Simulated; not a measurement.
Space group Pm-3m (No. 221). a = 4.862 Å, b = 4.862 Å, c = 4.862 Å, α = 90.00°, β = 90.00°, γ = 90.00°
```csv
atom,site,symmetry,x,y,z
Ca,1a,m-3m,0.0000,0.0000,0.0000
Pb,3c,4/mm.m,0.0000,0.5000,0.5000
```

Equation of state of this CaPb3 structure (not necessarily the ground state), with shape and atoms relaxed at each volume where symmetry leaves them free. It has no gap at any of these volumes. Computed with an electronic-structure code, DFT PBEsol, scalar-relativistic, plane waves, PAW.

Settings: cutoff 420 eV, Γ-centred mesh 10×10×10 on the computed 4-atom cell, Gaussian smearing of 0.10 eV; no spin polarisation.

```
V (Å³/atom) E − E(largest V) (meV/atom) P (GPa)
     27.001                         2.87     3.15
     27.863                        -9.31     1.44
     28.724                       -12.97     0.00
     29.586                        -9.48    -1.22
     30.448                         0.00    -2.24
```

Task: Fit a third-order Birch–Murnaghan equation to E(V).

Result: V0 = 28.71 Å³/atom, B0 = 44 GPa, B0' = 4.9.

Spin-orbit coupling is left out, which matters for the bands of heavy elements.

Wall time of the runs with 4 atoms in the input, where recorded: PBEsol single point (4 runs), 10 to 13 s each on one thread of Arm Neoverse V1; PBEsol cell relaxation, 42 s on one thread of Arm Neoverse V2. This isn't a like-for-like benchmark. The hosts were shared with other jobs. The program was a development build.
